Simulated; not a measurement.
**CsGeI3: what changed settings do**

All trials start from this input:

```yaml
crystal:
  lattice:
    - [4.3533663492, -4.2241864609, 0.0]
    - [4.3533663492, 4.2241864609, 0.0]
    - [-0.3242691599, 0.0, 6.1194964228]
  atoms:
    - { symbol: Cs, position: [0.91098662, 0.91098662, 0.5866124] }
    - { symbol: Ge, position: [0.37264984, 0.37264984, 0.13413902] }
    - { symbol: I, position: [0.41162116, 0.41162116, 0.58076908] }
    - { symbol: I, position: [0.91992821, 0.40881417, 0.09323975] }
    - { symbol: I, position: [0.40881417, 0.91992821, 0.09323975] }
basis:
  ecutwfc: 420
kpoints:
  mp_grid: { grid: [4, 4, 4] }
hamiltonian:
  xc: pbe
scf:
  occupations: { method: gaussian, width: 0.1 }
output:
  forces: true
  stress: true
  eigenvalues: true
```

Command:

```bash
dft run input.yaml --threads 1 --pin off --max-ram 1331MiB --backend cpu --events-out ev --progress --plain --runs-dir out
```

The run converges in 7 SCF iterations on 24 irreducible k-points: pressure 0.57 GPa, largest force 0.160 eV/Å, gap on the sampled k-points 1.04 eV.

These settings were drawn at random to show what each does; none of the numbers is a converged property of the crystal. Each trial's input is given as a difference from the reference's; energies are extrapolated to zero smearing where there is one, and pressure is positive in compression. Charged cells sit in a uniform background, and their pressures hang on that convention.

Trial 1:

```diff
 basis:
-  ecutwfc: 420
+  ecutwfc: "10 Ha"
 kpoints:
-  mp_grid: { grid: [4, 4, 4] }
+  mp_grid: { grid: [5, 2, 1] }
```

The run converges in 8 SCF iterations on 6 irreducible k-points: energy 128 meV per atom above the reference, pressure -0.14 GPa, largest force 1.020 eV/Å, gap on the sampled k-points 2.15 eV. It warns that the cutoff lies under the recommended one, 420 eV for these potentials; that the mesh lowers the symmetry.

Trial 2 (volume scaled):

```diff
 crystal:
   lattice:
-    - [4.3533663492, -4.2241864609, 0.0]
-    - [4.3533663492, 4.2241864609, 0.0]
-    - [-0.3242691599, 0.0, 6.1194964228]
+    - [4.949914083, -4.8030324982, 0.0]
+    - [4.949914083, 4.8030324982, 0.0]
+    - [-0.3687042056, 0.0, 6.9580593716]
 basis:
-  ecutwfc: 420
+  ecutwfc: 600
 kpoints:
-  mp_grid: { grid: [4, 4, 4] }
+  mp_grid: { grid: [2, 2, 2] }
```

The run converges in 8 SCF iterations on 6 irreducible k-points: energy 247 meV per atom above the reference, pressure -2.22 GPa, largest force 1.640 eV/Å, gap on the sampled k-points 1.54 eV.

Trial 3 (volume scaled):

```diff
 crystal:
   lattice:
-    - [4.3533663492, -4.2241864609, 0.0]
-    - [4.3533663492, 4.2241864609, 0.0]
-    - [-0.3242691599, 0.0, 6.1194964228]
+    - [4.2263511759, -4.1009402803, 0.0]
+    - [4.2263511759, 4.1009402803, 0.0]
+    - [-0.3148081818, 0.0, 5.940952088]
+total_charge: 0.25
 basis:
-  ecutwfc: 420
+  ecutwfc: "9 Ha"
 kpoints:
-  mp_grid: { grid: [4, 4, 4] }
+  mp_grid: { kspacing: 1.4 }
 hamiltonian:
-  xc: pbe
+  xc: revpbe
+  dispersion: d3bjatm
 scf:
+  self_checks: high
+magnetization:
+  spin_polarized: true
```

The run converges in 11 SCF iterations on 1 irreducible k-point: pressure 2.35 GPa (with the neutralising background of the charged cell) (unreliable at so low a cutoff), largest force 3.090 eV/Å (unreliable too), no gap, cell moment 0.00 μB. It warns that the cutoff lies under the recommended one, 420 eV for these potentials; that no starting moments were given. Forces of revPBE on these PAW sets can be off by 10 %.

Trial 4:

```diff
 kpoints:
-  mp_grid: { grid: [4, 4, 4] }
+  mp_grid: { grid: [1, 1, 1] }
 scf:
-  occupations: { method: gaussian, width: 0.1 }
+  occupations: { method: gaussian, width: 1.6 }
+  max_iter: 54
```

The run converges in 7 SCF iterations on 1 irreducible k-point: energy 269 meV per atom below the reference (the smearing is far too wide for the extrapolation to zero width), pressure 0.72 GPa, largest force 2.178 eV/Å.

Trial 5:

```diff
 kpoints:
-  mp_grid: { grid: [4, 4, 4] }
+  mp_grid: { kspacing: 1.0 }
 scf:
-  occupations: { method: gaussian, width: 0.1 }
+  occupations: { method: gaussian, width: 0.11 }
```

The run converges in 7 SCF iterations on 6 irreducible k-points: energy 111 meV per atom above the reference, pressure 1.60 GPa, largest force 0.589 eV/Å, gap on the sampled k-points 1.01 eV.

Trial 6 (volume scaled):

```diff
 crystal:
   lattice:
-    - [4.3533663492, -4.2241864609, 0.0]
-    - [4.3533663492, 4.2241864609, 0.0]
-    - [-0.3242691599, 0.0, 6.1194964228]
+    - [4.7994722175, -4.6570547789, 0.0]
+    - [4.7994722175, 4.6570547789, 0.0]
+    - [-0.3574982437, 0.0, 6.7465843006]
 basis:
-  ecutwfc: 420
+  ecutwfc: 90.0
 kpoints:
-  mp_grid: { grid: [4, 4, 4] }
+  mp_grid: { grid: [2, 2, 2] }
 hamiltonian:
-  xc: pbe
+  xc: r2scan
+  pseudopotentials: { kind: nc }
 scf:
-  occupations: { method: gaussian, width: 0.1 }
+  occupations: { method: tetrahedron_uncorrected }
+  mixing: { ndim: 20, preconditioner: kerker_dos }
+  initial_density: { chi_scale: 0, normalization: atom }
+  max_iter: 51
```

The run converges in 16 SCF iterations on 6 irreducible k-points: pressure -10.74 GPa (unreliable at so low a cutoff), largest force 2.124 eV/Å (unreliable too), gap on the sampled k-points 1.27 eV. It warns that the printed bands weren't solved further after the SCF; that the cutoff lies under the recommended one, 1230 eV for these potentials; that the forces don't sum to zero.

Wall-clock times with 5 atoms in the input: revPBE+D3(BJ)+ATM single point, 4.5 s; r2SCAN single point, 8.3 s; PBE single point (5 runs), 5 to 37 s each. They ran on one thread (processor not recorded). The times give a sense of scale, and aren't a controlled comparison. The program was a development build.
